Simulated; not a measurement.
## Li3Al2: single point with PBE

Li3Al2:

```xyz
5
Lattice="2.2169 1.2800 4.7064 -2.2169 1.2800 4.7064 0.0000 -2.5599 4.7064" Properties=species:S:1:pos:R:3 pbc="T T T"
Al    0.0000    0.0000   11.3468
Al    0.0000    0.0000    2.7723
Li    0.0000    0.0000    0.0000
Li    0.0000    0.0000    5.6788
Li    0.0000    0.0000    8.4403
```

The cell comes from a database or a generator and needn't be the stable form of this composition.

```json
{
 "Program": "unnamed code",
 "Task": "single point",
 "Functional": "PBE",
 "Potentials or basis": "built-in PAW",
 "Cutoff": "420 eV (not typed: the program's choice for these potentials)",
 "k mesh": "7 × 7 × 7",
 "Occupations": "fermi-dirac, width 0.05 eV",
 "Spin": "no spin polarisation"
}
```

| Item | Value |
| --- | --- |
| Pressure | 0.4 GPa |
| Largest force | 0.110 eV/Å |
| Band gap on the k mesh | none (metal or under the smearing width) |

Forces in eV/Å, atoms in the order of the input:
```
Al   0.000  0.000 -0.110
Al   0.000  0.000  0.110
Li   0.000  0.000  0.000
Li   0.000  0.000  0.006
Li   0.000  0.000 -0.006
```

Stress tensor (GPa, compression positive):
```
0.54 0.00 0.00
0.00 0.54 0.00
0.00 0.00 0.18
```

Levels at points of the mesh, in eV from the Fermi level:
```csv
k point,band 5,band 6,band 7,band 8,band 9,band 10
"(0.00, 0.00, 0.00)",-1.67,-0.82,0.49,0.49,1.72,1.72
```

It took 0.65 s on 2 threads of AMD EPYC 9B45 (Zen 5), on a shared host, peak memory 0.43 GiB.
